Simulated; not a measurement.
**K4CaW3O12 — ¹⁷O NMR of the central transition**

Cell: a computed structure from the Materials Project (it need not be an observed phase), atoms as given.

Space group Im-3m (No. 229); a = 8.2065 Å.

| site | Wyckoff | site symmetry | x | y | z |
| --- | --- | --- | --- | --- | --- |
| K | 8c | .-3m | 0.2500 | 0.7500 | 0.2500 |
| Ca | 2a | m-3m | 0.0000 | 0.0000 | 0.0000 |
| W | 6b | 4/mm.m | 0.0000 | 0.5000 | 0.0000 |
| O9 | 12d | -4m.2 | 0.5000 | 0.0000 | 0.2500 |
| O15 | 12e | 4m.m | 0.0000 | 0.0000 | 0.7259 |

One atom of each set is listed; the run and its k-mesh use a cell of 20 atoms with edges of 7.11, 7.11, 7.11 Å.

The numbers come from a DFT calculation (PBE, plane waves and PAW, scalar-relativistic, 420 eV cutoff, Γ-centred 4×4×4 k-points, Fermi–Dirac smearing 0.02 eV).

¹⁷O has I = 5/2 and Q = -25.58 mb (Pyykkö 2018); at 28.2 T its Larmor frequency is ν₀ = 162.8 MHz. Only the quadrupole interaction is simulated: positions count from each site's isotropic chemical shift, and J coupling is left out, as are shift anisotropy and dipolar coupling, which fast spinning averages.

Simulated pattern of one O site (fast magic-angle spinning, Gaussian broadening 0.05 kHz):

offset (kHz), height and a bar:
```
   -1.899          0 
   -1.843          1 
   -1.787          4 #
   -1.731          4 #
   -1.675          4 #
   -1.619          5 #
   -1.563          5 #
   -1.507          5 #
   -1.451          5 ##
   -1.396          5 ##
   -1.340          5 ##
   -1.284          6 ##
   -1.228          6 ##
   -1.172         27 ########
   -1.116         77 #######################
   -1.060         50 ###############
   -1.004         40 ############
   -0.948         36 ###########
   -0.892         33 ##########
   -0.836         32 ##########
   -0.780         32 ##########
   -0.725         32 #########
   -0.669         32 ##########
   -0.613         33 ##########
   -0.557         35 ##########
   -0.501         37 ###########
   -0.445         41 ############
   -0.389         49 ###############
   -0.333         66 ####################
   -0.277        100 ##############################
   -0.221         18 #####
   -0.165          0
```

Task: Which |C_Q| and η does the pattern imply?

Result: The pattern spans 1.57 kHz before broadening and its centre of gravity is at -0.730 kHz, which fixes P_Q; the places of the horns and steps fix η. That gives P_Q = 4.45 MHz, |C_Q| = 4.45 MHz and η = 0.00, the values that the calculation gives site O9 (2 W at 2.05 Å, angle 180°; also 4 K at 2.90 Å). The other sites have |C_Q| = 2.22 MHz. The sign of C_Q can't be read from the pattern.

An axis of threefold or higher order runs through O9, so V_zz lies along it and η is zero.

The largest force is 0.8 eV/Å, so the atoms aren't at the calculated equilibrium and relaxing them would move these values. Without spin–orbit coupling the gradients at and beside W can be off by some per cent, at some sites by more.

Timing: the run behind this (20 atoms in its input) took 24 s on one thread of Arm Neoverse V1. Launch command: `dft run input.yaml --threads 1 --pin off --max-ram 2560MiB --backend cpu --events-out ev --progress --plain --runs-dir out`. The host was shared, and the program was a development build.
